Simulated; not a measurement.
TiSeS:

```xyz
3
Lattice="3.4883 0.0000 0.0000 -1.7441 3.0209 0.0000 0.0000 0.0000 6.1819" Properties=species:S:1:pos:R:3 pbc="T T T"
Se    1.7441    1.0070    1.5035
Ti    0.0000    2.0140    6.0952
S     0.0000    0.0000    4.7651
```

The cell comes from a database or a generator and needn't be the stable form of this composition.

A run of the program on this cell left the log below. Logs are shortened: lines on timing, memory, paths and dates and some standing lists are left out, and cuts for length are marked.

```text
Warning: RAYON_NUM_THREADS=2 ignored (pool sized by the plan → 2); use --threads N
Se: projections on atomic orbitals take those of the free atom [Ar] 3d10 4s2 4p4, of charge +0.00 (hamiltonian.pseudopotentials.projection_atoms); the dataset's partial waves leave at most 2.3e-6 of an orbital's norm unspanned inside its sphere
Ti: projections on atomic orbitals take those of the free atom [Ne] 3s2 3p6 3d2 4s2, of charge +0.00 (hamiltonian.pseudopotentials.projection_atoms); the dataset's partial waves leave at most 4.1e-7 of an orbital's norm unspanned inside its sphere
S: projections on atomic orbitals take those of the free atom [Ne] 3s2 3p4, of charge +0.00 (hamiltonian.pseudopotentials.projection_atoms); the dataset's partial waves leave at most 1.6e-7 of an orbital's norm unspanned inside its sphere
scf.n_extra_bands = 7 over 17 filled bands (N_el = 34.0): the run solves 24 bands
Engine: dft, aarch64-unknown-linux-gnu
Pseudopotentials: kind: paw
Pseudopotential: Se, paw, valence charge 16, recommended cutoff 420 eV (normal), Se.paw
Pseudopotential: Ti, paw, valence charge 12, recommended cutoff 420 eV (normal), Ti.paw
Pseudopotential: S, paw, valence charge 6, recommended cutoff 420 eV (normal), S.paw
Functional definition: SPW92
  exchange = slater_x
  correlation = pw_c
Crystal: 3 atoms, lattice volume = 65.144 Å³
Basis set: ecut = 420 eV, 1287 PW (Γ)
Bands: 24, of which v1, the nominal top of the filled ones, is band 17 counted from 1 (16 counted from 0)
Symmetry: 6 space group operations
Space group: P3m1 (ITA 156), of the structure as read, at distance tolerance 4.0e-5 Å
k-points: 50 of 405 (time reversal used)
Non-local potential: Se, projectors of the file, l = 0: 2, l = 1: 2, l = 2: 3, l = 3: 1
Non-local potential: Ti, projectors of the file, l = 0: 3, l = 1: 2, l = 2: 3, l = 3: 1
Non-local potential: S, projectors of the file, l = 0: 2, l = 1: 2, l = 2: 2
PAW form: soft (Blöchl's): semilocal exchange-correlation on the pseudo side does not see the compensation charge
PAW frozen core: Se, regenerated for the run's functional, and the local potential with it (the file was generated under x = pbe(κ = 0.804, μ = 0.2195149727645171), c = pbe(β = 0.06672455060314922))
PAW frozen core: Ti, regenerated for the run's functional, and the local potential with it (the file was generated under x = pbe(κ = 0.804, μ = 0.2195149727645171), c = pbe(β = 0.06672455060314922))
PAW frozen core: S, regenerated for the run's functional, and the local potential with it (the file was generated under x = pbe(κ = 0.804, μ = 0.2195149727645171), c = pbe(β = 0.06672455060314922))
PAW one-centre angular grid: Se, 590 points (default); XC on 64 Gauss nodes
[... 19 lines left out ...]
SCF converged after 9 iterations
Free energy (F): -8702.277205 eV
Harris-Foulkes:  -8702.277205 eV  (|F-HF|=3.30e-9)
Internal energy: -8702.276857 eV  (E = F + TS)
E sigma→0 (E₀):  -8702.277031 eV
Entropy (-TS):   -0.000348 eV (-0.116 meV/atom)
Fermi energy:    8.334746 eV
--- Per-component energies (eV) ---
  E_band       = -613.374710
  E_kinetic    = 497.598722
  E_local      = -4288.762122  (includes V_loc(G=0)·N_el)
  E_nonlocal   = -551.271841
  E_hartree    = 1997.870870
  E_xc         = -297.594516
  E_vxc        = -309.211045  (∫ρ·V_xc dr)
  E_hubbard    = 4.128355  (on-site DFT+U / exact-exchange correction)
  E_vhub       = 2.023069  (the Hubbard potential's part of the band-sum identity)
  E_paw        = -3392.206279  (= ΣΔE_a)
  E_vpaw       = 40.505606  (= ΣTr[D̂ρ^β])
  E_aug_tail   = -0.000508  (compensation charges beyond the density's cutoff)
  E_ewald      = -2674.736048
  E_core_change = 2.696510  (= ΣΔE_core)
  E_smearing   = -0.000348  (= −TS)
  E_closure    = -0.000000  (closes the sum)
  Σ components = -8702.277205   (vs F -8702.277205, Δ=0.00e0)
--- Forces (eV/Å), atoms counted from 1 ---
  atom   1  Se    -0.00000000     0.00000000    -0.14772085
  atom   2  Ti    -0.00000000    -0.00000000     0.23971509
  atom   3  S     -0.00000000    -0.00000000    -0.09203665
  max |Σ_I F_I| component: 4.24e-5 eV/Å
--- Stress (GPa, compression-positive) ---
        0.277082       0.000000       0.000000
        0.000000       0.277082      -0.000000
        0.000000      -0.000000      -1.721925
  P = ⅓ Tr σ = -0.3893 GPa (-3.893 kbar)
--- Band table (eV; the first three rows and the last of 50) ---
  k-point 0: bands = ["-50.3848", "-39.3014", "-39.3014", "-39.2908", "-39.2908", "-39.2851", "-26.8665", "-26.8635", "-26.8635", "-5.9835", "-4.5606", "2.8653", "4.9465", "4.9465", "7.4262", "8.1491", "8.1491", "8.9022", "8.9022", "9.4462", "11.1316", "11.1316", "13.2290", "13.6616"]
  k-point 1: bands = ["-50.3847", "-39.3014", "-39.3014", "-39.2908", "-39.2908", "-39.2851", "-26.8665", "-26.8635", "-26.8635", "-5.9295", "-4.6541", "3.1482", "4.9517", "4.9517", "6.8071", "8.1177", "8.1177", "8.9035", "8.9035", "9.6312", "11.1812", "11.1812", "13.4159", "14.0617"]
  k-point 2: bands = ["-50.3846", "-39.3014", "-39.3014", "-39.2908", "-39.2908", "-39.2851", "-26.8665", "-26.8635", "-26.8635", "-5.8236", "-4.8220", "3.8028", "4.9601", "4.9601", "5.7721", "8.0689", "8.0689", "8.9047", "8.9047", "9.7939", "11.2618", "11.2618", "13.6175", "15.0097"]
  k-point 49: bands = ["-50.3756", "-39.3003", "-39.3002", "-39.2913", "-39.2910", "-39.2841", "-26.9332", "-26.9304", "-26.8437", "-4.2081", "-4.1675", "3.5196", "3.7694", "3.8109", "4.9211", "5.4995", "5.5095", "9.6975", "9.7509", "9.8550", "10.4502", "10.9090", "14.8072", "15.1077"]
Occupation matrices written to <dir>
```

Question: Write the input and the command behind it.

Answer: Band structure with LDA+U, no spin polarisation. The files as run (others can give the same):

input.yaml
```yaml
crystal:
  lattice:
    - [3.4882679803, 0.0, 0.0]
    - [-1.7441339901, 3.0209286861, 0.0]
    - [0.0, 0.0, 6.18189375]
  atoms:
    - { symbol: Se, position: [0.6666666667, 0.3333333333, 0.24321068] }
    - { symbol: Ti, position: [0.3333333333, 0.6666666667, 0.9859768] }
    - { symbol: S, position: [0.0, 0.0, 0.77081351] }
hamiltonian:
  xc: lda
  pseudopotentials: { kind: paw }
  hubbard: { sites: [{ species: Ti, l: d, u_eff: 5.0 }] }
kpoints:
  mp_grid: { grid: [9, 9, 5] }
  band_path:
    path:
      - [[0.0, 0.0, 0.0], [0.5, 0.0, 0.0], [0.3333333333, 0.3333333333, 0.0], [0.0, 0.0, 0.0], [0.0, 0.0, 0.5], [0.5, 0.0, 0.5], [0.3333333333, 0.3333333333, 0.5], [0.0, 0.0, 0.5]]
      - [[0.5, 0.0, 0.5], [0.5, 0.0, 0.0]]
      - [[0.3333333333, 0.3333333333, 0.0], [0.3333333333, 0.3333333333, 0.5]]
    npoints: 14
scf:
  occupations: { method: fermi_dirac, width: 0.05 }
  n_extra_bands: 7
output:
  forces: true
  stress: true
  eigenvalues: true
  fatbands: false
```

Potentials or basis: built-in PAW.
Launch:
```bash
$ dft run input.yaml --threads 2 --pin off --max-ram 5632MiB --backend cpu --events-out ev --progress --plain --runs-dir out
```

Caveat: the PAW data sets come from PBE, with cores solved anew for the run's functional, which leaves a small shift of forces and pressure.

The LDA+U band structure behind this (3 atoms in its input) took 13 s of wall time on 2 threads of Arm Neoverse V1, with a peak memory of 0.46 GiB. The host was shared, and the program was a development build.
